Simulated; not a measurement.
Consider a crystal of ZrH in space group Fm-3m (No. 225), with Zr on 4b; H on 4a. The guess for ZrH was made by a generator: species swapped into a database cell of WN, with H on the W sites and Zr on the N sites.

Level of theory: DFT PBE, scalar-relativistic, plane waves, PAW. Cutoff 420 eV, Γ-centred mesh, Gaussian smearing, no spin polarisation.

Formation energies are uncorrected and refer to the elements' standard structures at the same level (H₂ as a molecule).

Question: Which cell and coordinates does it relax to?

Answer:

Space group Fm-3m (No. 225). a = 4.596 Å, b = 4.596 Å, c = 4.596 Å, α = 90.00°, β = 90.00°, γ = 90.00°
```tsv
atom	site	symmetry	x	y	z
Zr	4b	m-3m	0.5000	0.0000	0.0000
H	4a	m-3m	0.0000	0.0000	0.0000
```

It has the rock salt type. Around Zr lie 6 H at 2.30 Å; around H lie 6 Zr at 2.30 Å.

Question: And its energy and gap?

Answer: The formation energy is −0.32 eV/atom. The gap on the 20×20×20 mesh of the 2-atom cell is 0 eV (a metal).

The last run used Gaussian smearing of 0.10 eV. With hydrogen, zero-point motion can shift formation energies by some tens of meV/atom. A structure relaxed within its symmetry needn't be a true minimum. Another cell of ZrH relaxed alike, in P4_2/mmc (a cell as deposited in COD), lies 112 meV/atom lower, so this cell isn't the stable form at this level.

Wall-clock times, where recorded: PBE single point (2 runs, 2 atoms), 0.73 to 2.1 s each; PBE cell relaxation (3 runs, 2 to 4 atoms), 3.8 to 49 s each. They ran on one thread of Arm Neoverse V1. The times give a sense of scale, and aren't a controlled comparison. The hosts were shared, so the times are rough. The program was a development build.
